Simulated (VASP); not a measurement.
# SrTe (Pm-3m) in VASP: a series of runs

The runs below take SrTe through single point, with PBE.

All numbers are computed with VASP 6.6.1; they aren't measurements. Logs are shortened: lines on timing, memory, paths and dates and some standing lists are left out, and cuts for length are marked.

### 1 The crystal as given

The structure is cubic, space group Pm-3m (No. 221). Conventional cell: a = 4.088 Å, b = 4.088 Å, c = 4.088 Å, α = 90.00°, β = 90.00°, γ = 90.00°. Around Te (site symmetry m-3m) lie 8 Sr at 3.54 Å. Sr (site symmetry m-3m) is surrounded by 8 Te at 3.54 Å.

The cell comes from a database or a generator and needn't be the stable form of this composition.

### 2 Single point, PBE

INCAR reads:

```
  ALGO = Normal
  EDIFF = 1E-6
  ENCUT = 450
  GGA = PE
  ISIF = 2
  ISMEAR = 0
  LASPH = True
  LCHARG = False
  LREAL = False
  LWAVE = False
  NELM = 80
  PREC = Accurate
  SIGMA = 0.02
```

KPOINTS reads:

```
k-points
0
Gamma
  4 4 4
```

POSCAR reads:

```
SrTe
1.0
    4.0879160000      0.0000000000      0.0000000000
    0.0000000000      4.0879160000      0.0000000000
    0.0000000000      0.0000000000      4.0879160000
Te Sr
1 1
Direct
    0.5000000000      0.5000000000      0.5000000000
    0.0000000000      0.0000000000      0.0000000000
```

Potentials or basis: VASP PAW PBE potentials, release 64 (Te_GW, Sr_sv_GW).

Run with:

```console
$ cat potpaw_PBE.64/Te_GW/POTCAR potpaw_PBE.64/Sr_sv_GW/POTCAR > POTCAR
$ mpirun -np 1 vasp_std > vasp.out
```

OUTCAR:

```text
EDIFF = 1E-6
   ENCUT = 450
   GGA = PE
   ISIF = 2
   ISMEAR = 0
   LASPH = True
   LREAL = False
   NELM = 80
   PREC = Accurate

 ion  position               nearest neighbor table
   1  0.500  0.500  0.500-   2 3.54   2 3.54   2 3.54   2 3.54   2 3.54   2 3.54   2 3.54   2 3.54

   2  0.000  0.000  0.000-   1 3.54   1 3.54   1 3.54   1 3.54   1 3.54   1 3.54   1 3.54   1 3.54

  LATTYP: Found a simple cubic cell.
 ALAT       =     4.0879160000

  Lattice vectors:

 A1 = (   4.0879160000,   0.0000000000,   0.0000000000)
 A2 = (   0.0000000000,   4.0879160000,   0.0000000000)
 A3 = (   0.0000000000,   0.0000000000,   4.0879160000)

Analysis of symmetry for initial positions (statically):
=====================================================================
 Subroutine PRICEL returns:
 Original cell was already a primitive cell.

 Routine SETGRP: Setting up the symmetry group for a
 simple cubic supercell.

 Subroutine GETGRP returns: Found 48 space group operations
 (whereof 48 operations were pure point group operations)
 out of a pool of 48 trial point group operations.

The static configuration has the point symmetry O_h .

Analysis of symmetry for dynamics (positions and initial velocities):
=====================================================================
 Subroutine PRICEL returns:
 Original cell was already a primitive cell.

 Routine SETGRP: Setting up the symmetry group for a
 simple cubic supercell.

 Subroutine GETGRP returns: Found 48 space group operations
 (whereof 48 operations were pure point group operations)
 out of a pool of 48 trial point group operations.

The dynamic configuration has the point symmetry O_h .

 Subroutine INISYM returns: Found 48 space group operations
 (whereof 48 operations are pure point group operations),
 and found     1 'primitive' translations

----------------------------------------------------------------------------------------

                                     Primitive cell

  volume of cell :      68.3134

  direct lattice vectors                    reciprocal lattice vectors
     4.087916000  0.000000000  0.000000000     0.244623422  0.000000000  0.000000000
     0.000000000  4.087916000  0.000000000     0.000000000  0.244623422  0.000000000
     0.000000000  0.000000000  4.087916000     0.000000000  0.000000000  0.244623422

  length of vectors
     4.087916000  4.087916000  4.087916000     0.244623422  0.244623422  0.244623422

  position of ions in fractional coordinates (direct lattice)
     0.500000000  0.500000000  0.500000000
     0.000000000  0.000000000  0.000000000

  ion indices of the primitive-cell ions
   primitive index   ion index
                 1           1
                 2           2

----------------------------------------------------------------------------------------

 KPOINTS: k-points

Automatic generation of k-mesh.
 Grid dimensions read from file:
 generate k-points for:    4    4    4

 Generating k-lattice:

  Cartesian coordinates                     Fractional coordinates (reciprocal lattice)
     0.061155855  0.000000000  0.000000000     0.250000000  0.000000000  0.000000000
     0.000000000  0.061155855  0.000000000     0.000000000  0.250000000  0.000000000
     0.000000000  0.000000000  0.061155855     0.000000000  0.000000000  0.250000000

  Length of vectors
     0.061155855  0.061155855  0.061155855

  Shift w.r.t. Gamma in fractional coordinates (k-lattice)
     0.000000000  0.000000000  0.000000000

 Subroutine IBZKPT returns following result:
 ===========================================

 Found     10 irreducible k-points:

 Following reciprocal coordinates:
            Coordinates               Weight
  0.000000  0.000000  0.000000      1.000000
  0.250000  0.000000  0.000000      6.000000
  0.500000  0.000000  0.000000      3.000000
  0.250000  0.250000  0.000000     12.000000
  0.500000  0.250000  0.000000     12.000000
  0.500000  0.500000  0.000000      3.000000
  0.250000  0.250000  0.250000      8.000000
  0.500000  0.250000  0.250000     12.000000
  0.500000  0.500000  0.250000      6.000000
  0.500000  0.500000  0.500000      1.000000
   k-points           NKPTS =     10   k-points in BZ     NKDIM =     10   number of bands    NBANDS=     12
   number of dos      NEDOS =    301   number of ions     NIONS =      2
   total plane-waves  NPLWV =  21952
   dimension x,y,z NGX =    28 NGY =   28 NGZ =   28
   dimension x,y,z NGXF=    56 NGYF=   56 NGZF=   56
   ions per type =               1   1
   NGX,Y,Z   is equivalent  to a cutoff of  11.39, 11.39, 11.39 a.u.
   NGXF,Y,Z  is equivalent  to a cutoff of  22.77, 22.77, 22.77 a.u.
 SYSTEM =  unknown system
   PREC   = accura    normal or accurate (medium, high low for compatibility)
   ISTART =      0    job   : 0-new  1-cont  2-samecut
   ICHARG =      2    charge: 1-file 2-atom 10-const
   ISPIN  =      1    spin polarized calculation?
   LNONCOLLINEAR =      F non collinear calculations
   LSORBIT =      F    spin-orbit coupling
   LASPH  =      T    aspherical Exc in radial PAW
   ENCUT  =  450.0 eV  33.07 Ry    5.75 a.u.   7.07  7.07  7.07*2*pi/ulx,y,z
   NELM   =     80;   NELMIN=  2; NELMDL= -5     # of ELM steps
   EDIFF  = 0.1E-05   stopping-criterion for ELM
   LREAL  =      F    real-space projection
   EDIFFG = 0.1E-04   stopping-criterion for IOM
   NSW    =      0    number of steps for IOM
   IBRION =     -1    ionic relax: 0-MD 1-quasi-New 2-CG
   NFREE  =      0    steps in history (QN), initial steepest desc. (CG)
   ISIF   =      2    stress and relaxation
   ISYM   =      2    0-nonsym 1-usesym 2-fastsym
   POTIM  = 0.5000    time-step for ionic-motion
   TEBEG  =    0.0;   TEEND  =   0.0 temperature during run
   PSTRESS=    0.0 pullay stress
   NELECT =      16.0000    total number of electrons
   NUPDOWN=      -1.0000    fix difference up-down
   EMIN   =  10.00;   EMAX   =-10.00  energy-range for DOS
   EFERMI =   0.00;   METHOD = LEGACY
   ISMEAR =     0;   SIGMA  =   0.02  broadening in eV -4-tet -1-fermi 0-gaus
   EFERMI_NEDOS =   21; number of points for ismear=-14 and -15
   IALGO  =     38    algorithm
   IMIX   =      4    mixing-type and parameters
     AMIX     =   0.40;   BMIX     =  1.00
     AMIX_MAG =   1.60;   BMIX_MAG =  1.00
  volume/ion in A,a.u.               =      34.16       230.50
  Fermi-wavevector in a.u.,A,eV,Ry     =   1.009128  1.906975 13.855344  1.018339
  Thomas-Fermi vector in A             =   2.142037
   LORBIT       =      0    0 simple, 1 ext, 2 COOP (PROOUT), +10 PAW based schemes
   GGA     = PE    functional components
   LHFCALC =     F    Hartree Fock is set to
   AEXX    =    0.0000 exact exchange contribution
   IVDW    =     0    specifies the selected vdW correction
   LEPSILON=     F    determine dielectric tensor
   LRPA    =     F    only Hartree local field effects (RPA)
 non-spin polarized calculation
 Gauss-broadening in eV      SIGMA  =   0.02
  energy-cutoff  :      450.00
  volume of cell :       68.31
 maximum number of plane-waves:      1498
   NGX = 15   NGY = 15   NGZ = 15

 number of electron      15.9999994 magnetization

 Free energy of the ion-electron system (eV)
  ---------------------------------------------------
  ext. energy  EPLUGINS =         0.00000000
  ---------------------------------------------------
  free energy    TOTEN  =       -12.45101198 eV

  energy without entropy =      -12.45101198  energy(sigma->0) =      -12.45101198

 E-fermi :   5.4372     XC(G=0):  -8.9320

 val. band max:        5.3090216477   @ k =   0.5000   0.5000   0.0000
 cond. band min:       5.7598946740   @ k =   0.5000   0.5000   0.0000
 fundamental gap:      0.4508730263
 Fermi energy:         5.4372456585

 k-point     1 :       0.0000    0.0000    0.0000
  band No.  band energies     occupation
      1     -30.7219      2.00000
      2     -12.6454      2.00000
      3     -12.6454      2.00000
      4     -12.6454      2.00000
      5      -5.7253      2.00000
      6       4.5887      2.00000
      7       4.5887      2.00000
      8       4.5887      2.00000
      9       6.2144      0.00000
     10       6.2144      0.00000
     11       6.9894      0.00000
     12       9.9207      0.00000

 k-point     2 :       0.2500    0.0000    0.0000
  band No.  band energies     occupation
      1     -30.7175      2.00000
      2     -12.7459      2.00000
      3     -12.6358      2.00000
      4     -12.6358      2.00000
      5      -5.4134      2.00000
      6       2.3356      2.00000
      7       4.4782      2.00000
      8       4.4782      2.00000
      9       6.5848      0.00000
     10       7.5077      0.00000
     11       9.1977      0.00000
     12      10.1178      0.00000

 k-point     3 :       0.5000    0.0000    0.0000
  band No.  band energies     occupation
      1     -30.7131      2.00000
      2     -12.8428      2.00000
      3     -12.6261      2.00000
      4     -12.6261      2.00000
      5      -5.0485      2.00000
      6       1.0418      2.00000
      7       4.3612      2.00000
      8       4.3612      2.00000
      9       7.1320      0.00000
     10       9.4297      0.00000
     11      10.2144      0.00000
     12      10.4120      0.00000
[... 76 lines left out ...]
 k-point     9 :       0.5000    0.5000    0.2500
  band No.  band energies     occupation
      1     -30.7004      2.00000
      2     -12.7811      2.00000
      3     -12.7811      2.00000
      4     -12.6896      2.00000
      5      -4.6340      2.00000
      6       2.1984      2.00000
      7       2.1984      2.00000
      8       3.2767      2.00000
      9       6.8082      0.00000
     10       8.4333      0.00000
     11       8.4333      0.00000
     12      10.4830      0.00000

 k-point    10 :       0.5000    0.5000    0.5000
  band No.  band energies     occupation
      1     -30.6963      2.00000
      2     -12.7663      2.00000
      3     -12.7663      2.00000
      4     -12.7663      2.00000
      5      -4.3707      2.00000
      6       2.0511      2.00000
      7       2.0511      2.00000
      8       2.0511      2.00000
      9       8.6286      0.00000
     10       8.6286      0.00000
     11       8.6286      0.00000
     12      11.6728      0.00000

------------------------ aborting loop because EDIFF is reached ----------------------------------------

  FORCE on cell =-STRESS in cart. coord.  units (eV):
  Direction    XX          YY          ZZ          XY          YZ          ZX
  --------------------------------------------------------------------------------------
  -------------------------------------------------------------------------------------
  Total        0.0678269      0.0678269      0.0678269     -0.0000000     -0.0000000      0.0000000
  in kB        1.5907675      1.5907675      1.5907675     -0.0000000     -0.0000000      0.0000000
  external PRESSURE =       1.5907675 kB  Pullay stress =       0.0000000 kB

 VOLUME and BASIS-vectors are now :
 -----------------------------------------------------------------------------
  energy-cutoff  :      450.00
  volume of cell :       68.31
      direct lattice vectors                 reciprocal lattice vectors
     4.087916000  0.000000000  0.000000000     0.244623422  0.000000000  0.000000000
     0.000000000  4.087916000  0.000000000     0.000000000  0.244623422  0.000000000
     0.000000000  0.000000000  4.087916000     0.000000000  0.000000000  0.244623422

 POSITION                                       TOTAL-FORCE (eV/Angst)
 -----------------------------------------------------------------------------------
      2.04396      2.04396      2.04396         0.000000      0.000000      0.000000
      0.00000      0.00000      0.00000         0.000000      0.000000      0.000000
 -----------------------------------------------------------------------------------
    total drift:                               -0.000000      0.000000      0.000000

  FREE ENERGIE OF THE ION-ELECTRON SYSTEM (eV)
  ---------------------------------------------------
  free  energy   TOTEN  =       -12.4510119786 eV

  energy  without entropy=      -12.4510119786  energy(sigma->0) =      -12.45101198
```

Run time: 4.8 s. Hardware: 1 thread of Intel Xeon 6975P-C (Granite Rapids), shared host; peak memory 0.16 GiB.

Results:

| Property | Result |
| --- | --- |
| Free energy | -12.4510 eV |
| Pressure | 0.2 GPa |
| Band gap on the k mesh | 0.45 eV, direct |

Levels at points of the mesh, in eV from the valence-band top:
| k point | band 4 | band 5 | band 6 | band 7 | band 8 | band 9 | band 10 | band 11 | band 12 |
| --- | --- | --- | --- | --- | --- | --- | --- | --- | --- |
| (0.00, 0.00, 0.00) | -17.95 | -11.03 | -0.72 | -0.72 | -0.72 | 0.91 | 0.91 | 1.68 | 4.61 |
| (0.50, 0.00, 0.00) | -17.94 | -10.36 | -4.27 | -0.95 | -0.95 | 1.82 | 4.12 | 4.91 | 5.10 |
| (0.50, 0.50, 0.00) | -17.92 | -10.17 | -2.96 | -2.96 | 0.00 | 0.45 | 2.84 | 3.05 | 3.05 |
| (0.50, 0.50, 0.50) | -18.08 | -9.68 | -3.26 | -3.26 | -3.26 | 3.32 | 3.32 | 3.32 | 6.36 |

Caveat: spin-orbit coupling is left out, which moves the levels of the heavy elements.

### 3 Single point, PBE

INCAR reads:

```
SYSTEM = SrTe
  PREC = Accurate
  ENCUT = 450
  EDIFF = 1E-7
  ISMEAR = 0
  SIGMA = 0.02
  LREAL = .False.
  LASPH = .True.
  NELM = 60
  ALGO = Normal
  ISIF = 2
  LWAVE = .False.
  LCHARG = .True.
  GGA = PE
  LELF = .True.
  LVHAR = .True.
  NBANDS = 15
```

KPOINTS reads:

```
regular mesh
0
Gamma
  4 4 4
  0 0 0
```

POSCAR is that of step 2.

Potentials or basis: VASP PAW PBE potentials, release 64 (Te_GW, Sr_sv_GW).

Run with:

```console
$ cat potpaw_PBE.64/Te_GW/POTCAR potpaw_PBE.64/Sr_sv_GW/POTCAR > POTCAR
$ mpirun -np 1 vasp_std > vasp.out
```

OUTCAR:

```text
SYSTEM = SrTe
   PREC = Accurate
   ENCUT = 450
   EDIFF = 1E-7
   ISMEAR = 0
   LREAL = .False.
   LASPH = .True.
   NELM = 60
   ISIF = 2
   GGA = PE

 ion  position               nearest neighbor table
   1  0.500  0.500  0.500-   2 3.54   2 3.54   2 3.54   2 3.54   2 3.54   2 3.54   2 3.54   2 3.54

   2  0.000  0.000  0.000-   1 3.54   1 3.54   1 3.54   1 3.54   1 3.54   1 3.54   1 3.54   1 3.54

  LATTYP: Found a simple cubic cell.
 ALAT       =     4.0879160000

  Lattice vectors:

 A1 = (   4.0879160000,   0.0000000000,   0.0000000000)
[... 351 lines left out ...]

  FORCE on cell =-STRESS in cart. coord.  units (eV):
  Direction    XX          YY          ZZ          XY          YZ          ZX
  --------------------------------------------------------------------------------------
  -------------------------------------------------------------------------------------
  Total        0.0729904      0.0729904      0.0729904      0.0000000      0.0000000     -0.0000000
  in kB        1.7118685      1.7118685      1.7118685      0.0000000      0.0000000     -0.0000000
  external PRESSURE =       1.7118685 kB  Pullay stress =       0.0000000 kB

 VOLUME and BASIS-vectors are now :
 -----------------------------------------------------------------------------
  energy-cutoff  :      450.00
  volume of cell :       68.31
      direct lattice vectors                 reciprocal lattice vectors
     4.087916000  0.000000000  0.000000000     0.244623422  0.000000000  0.000000000
     0.000000000  4.087916000  0.000000000     0.000000000  0.244623422  0.000000000
     0.000000000  0.000000000  4.087916000     0.000000000  0.000000000  0.244623422

 POSITION                                       TOTAL-FORCE (eV/Angst)
 -----------------------------------------------------------------------------------
      2.04396      2.04396      2.04396         0.000000      0.000000      0.000000
      0.00000      0.00000      0.00000         0.000000      0.000000      0.000000
 -----------------------------------------------------------------------------------
    total drift:                               -0.000000      0.000000      0.000000

  FREE ENERGIE OF THE ION-ELECTRON SYSTEM (eV)
  ---------------------------------------------------
  free  energy   TOTEN  =       -12.4510108542 eV

  energy  without entropy=      -12.4510108542  energy(sigma->0) =      -12.45101085
```

It took 13 s on 1 thread of Intel Xeon Platinum 8488C (Sapphire Rapids), shared host; peak memory 0.16 GiB.

What came out:

| Property | Result |
| --- | --- |
| Free energy | -12.4510 eV |
| Pressure | 0.2 GPa |
| Band gap on the k mesh | 0.45 eV, direct |

Caveat: spin-orbit coupling is left out, which moves the levels of the heavy elements. A hybrid or GW would open this gap; PBE tends to underestimate it.

### 4 For comparison

An earlier run on the cell as given: functional PBE; potentials or basis VASP PAW PBE potentials, release 64 (Te, Sr_sv); cutoff 520 eV; k mesh 7 × 7 × 7; occupations fermi-dirac, width 0.05 eV; no spin polarisation.

* Pressure: 0.0 GPa
* Band gap on the k mesh: 0.87 eV, direct
